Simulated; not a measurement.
The system is CsI.

```xyz
2
Lattice="4.5667 0.0000 0.0000 0.0000 4.5667 0.0000 0.0000 0.0000 4.5667" Properties=species:S:1:pos:R:3 pbc="T T T"
Cs    0.0000    0.0000    0.0000
I     2.2833    2.2833    2.2833
```

Base run:

```yaml
Program: an electronic-structure code
Functional: BLYP
Potentials_or_basis: built-in PAW
Cutoff: "420 eV (not typed: the program's choice for these potentials)"
k_mesh: 6 × 6 × 6
Occupations: fermi-dirac, width 0.05 eV
Spin: no spin polarisation
```

Its results: band gap on the k mesh 3.96 eV, indirect (least direct gap 4.04 eV).

Task: After a change of settings the same cell gave: band gap on the k mesh 3.53 eV, indirect (least direct gap 3.62 eV). Which change was it?
A. functional from BLYP to r2SCAN; cutoff from 420 eV (not typed: the program's choice for these potentials) to 500 eV (not typed: the program's choice for these potentials)
B. functional from BLYP to PBEsol0; k mesh from 6 × 6 × 6 to 3 × 3 × 3
C. functional from BLYP to LDA; occupations from fermi-dirac, width 0.05 eV to fixed

Result: C.

Caveats: spin-orbit coupling is left out, which moves the levels of the heavy elements.

Runs at the PBE level aren't shown here.

Cost: 4 timed runs behind this (inputs of 2 atoms) took 5.6 s to 3.8 min of wall time each, on 2 threads of Intel Xeon at 2.5 GHz (Skylake/Cascade Lake). For example: BLYP band structure, 5.6 s; PBEsol0 band structure, 3.8 min. The times give a sense of scale, and aren't a controlled comparison. The hosts were shared, so the times are rough. The program was a development build.
